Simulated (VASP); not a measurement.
LaGe3Rh, 5 atoms in the cell. It takes space group I4mm (No. 107, tetragonal). Conventional cell: a = 4.432 Å, b = 4.432 Å, c = 10.101 Å, α = 90.00°, β = 90.00°, γ = 90.00°. La (site symmetry 4mm) is surrounded by 12 Ge at 3.23 to 3.46 Å and 5 Rh at 3.43 to 3.53 Å. Around Rh (site symmetry 4mm) lie 5 Ge at 2.41 to 2.45 Å. Ge (site symmetry 4mm) is surrounded by 1 Rh at 2.41 Å and 4 Ge at 2.73 Å. Ge (site symmetry 2mm) is surrounded by 2 Rh at 2.45 Å and 2 Ge at 2.73 Å. The cell is a database's computed one.

- Program: VASP 6.6.1
- Task: relaxation of cell and atoms
- Functional: PBEsol
- Potentials or basis: VASP PAW PBE potentials, release 64 (La, Rh_pv, Ge_d)
- Cutoff: 600 eV
- k mesh: 7 × 7 × 7
- Occupations: fermi-dirac, width 0.05 eV
- Spin: no spin polarisation
- Further INCAR settings: ALGO = Normal; EDIFF = 1e-06; IBRION = 2; EDIFFG = -0.01; NSW = 60; ISIF = 3

Potentials or basis: VASP PAW PBE potentials, release 64 (La, Rh_pv, Ge_d).

Launch:

```bash
$ cat potpaw_PBE.64/La/POTCAR potpaw_PBE.64/Rh_pv/POTCAR potpaw_PBE.64/Ge_d/POTCAR > POTCAR
$ mpirun -np 1 vasp_std > vasp.out
```

Hardware: 1 thread of Intel(R) Xeon(R) Platinum 8375C CPU @ 2.90GHz (Ice Lake), with other jobs on the host.

Task: Estimate the wall time of this run.

Result: Wall time 41 min on 1 thread of Intel(R) Xeon(R) Platinum 8375C CPU @ 2.90GHz (Ice Lake), with other jobs on the host, peak memory 0.48 GiB. Counts: scf iterations 70, k points 40, ion steps 9.
